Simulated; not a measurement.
MnAu: the effect of Hubbard term

The system is MnAu.

```
Au Mn
1.0
     3.20776    0.00000    0.00000
     0.00000    3.20776    0.00000
     0.00000    0.00000    3.20776
Au Mn
1 1
Direct
  0.00000 0.00000 0.00000
  0.50000 0.50000 0.50000
```

The cell comes from a database or a generator and needn't be the stable form of this composition.

Alike in all runs:

- Program: an electronic-structure code
- Task: density of states
- Functional: PBEsol
- Potentials or basis: all-electron LAPW, scalar-relativistic
- Cutoff: 252 eV (chosen from the basis error)
- Basis error allowed: 0.001 eV/atom
- k mesh: 8 × 8 × 8
- Occupations: fermi-dirac, width 0.05 eV
- Spin: collinear spin, ferromagnetic start
- Starting moments: [0.0, 4.0] μB

```tsv
Hubbard term	pressure (GPa)	moment (μB)
none	-6.0	4.06
Au d U = 2 eV, Mn d U = 2 eV	0.9	4.43
Au d U = 4 eV, Mn d U = 4 eV	?	?
Au d U = 6 eV, Mn d U = 6 eV	11.1	4.77
Au d U = 8 eV, Mn d U = 8 eV	15.2	4.89
```

Question: What does the run with Hubbard term Au d U = 4 eV, Mn d U = 4 eV give?

Answer: Pressure 7.0 GPa; moment 4.70 μB.

Worked out: A parabola through the other rows of the pressure, of slope 2.63 GPa per eV there, gives 6.5 GPa, against the run's 7.0. A parabola through the other rows of the moment, of slope 0.1 μB per eV there, gives 4.64 μB, against the run's 4.70.

Caveats: the magnetic state may not be the lowest (some runs); U is the effective U less J, on atomic orbitals that reach past the spheres (some runs); the U is typed as a test and isn't derived for this compound (some runs).

Timing: 5 timed runs behind this (inputs of 2 atoms) took 18 to 24 s of wall time each (median 24 s), on 2 threads of Arm Neoverse V1. Launch command: `dft run input.yaml --threads 2 --pin off --max-ram 6144MiB --backend cpu --events-out ev --progress --plain --runs-dir out`. The hosts were shared with other jobs. The program was a development build.
